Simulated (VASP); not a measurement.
## TiRh under changes of volume

One of the cells (14.833 Å³/atom); the others are scaled copies at fixed shape and fractional positions:

```
CELL_PARAMETERS angstrom
3.09565 0.00000 0.00000
0.00000 3.09565 0.00000
0.00000 0.00000 3.09565
ATOMIC_POSITIONS crystal
Rh 0.00000 0.00000 0.00000
Ti 0.50000 0.50000 0.50000
```

The cell comes from a database or a generator and needn't be the stable form of this composition.

```yaml
Program: VASP 6.6.1
Functional: r2SCAN
Potentials_or_basis: VASP PAW PBE potentials, release 64 (Rh_pv, Ti_sv)
Cutoff: 520 eV
k_mesh: 8 × 8 × 8
Occupations: fermi-dirac, width 0.05 eV
Spin: no spin polarisation
```

```csv
volume (Å³/atom),energy over the lowest point (meV/atom),pressure (GPa)
14.240,16.65,9.2
14.536,4.07,4.3
14.833,0.00,0.0
15.130,?,?
15.426,13.91,-7.5
```

Q: What does the run at 15.130 Å³/atom give?

A: Energy over the lowest point 3.53 meV/atom; pressure -3.9 GPa.

Worked out: A Birch-Murnaghan fit of order 2 (a polynomial in V^(-2/3)) to the other rows has its minimum at 14.84 Å³/atom with B0 = V·E''(V) = 206 GPa. It gives 3.50 meV/atom at 15.130 Å³/atom, against the run's 3.53, and -dE/dV = -3.8 GPa, against -3.9.

Energies are extrapolated to zero smearing.

Caveats: the PAW data sets were made with another functional, which shifts forces and pressure a little.

Run times: 5 timed runs behind this (r2SCAN equation of state; inputs of 2 atoms) needed 46 to 52 s of wall time each (median 51 s), on one MPI rank of Intel Xeon Platinum 8259CL (Skylake/Cascade Lake). Launch command: `mpirun -np 1 vasp_std > vasp.out`. The hosts were shared, so the times are rough.
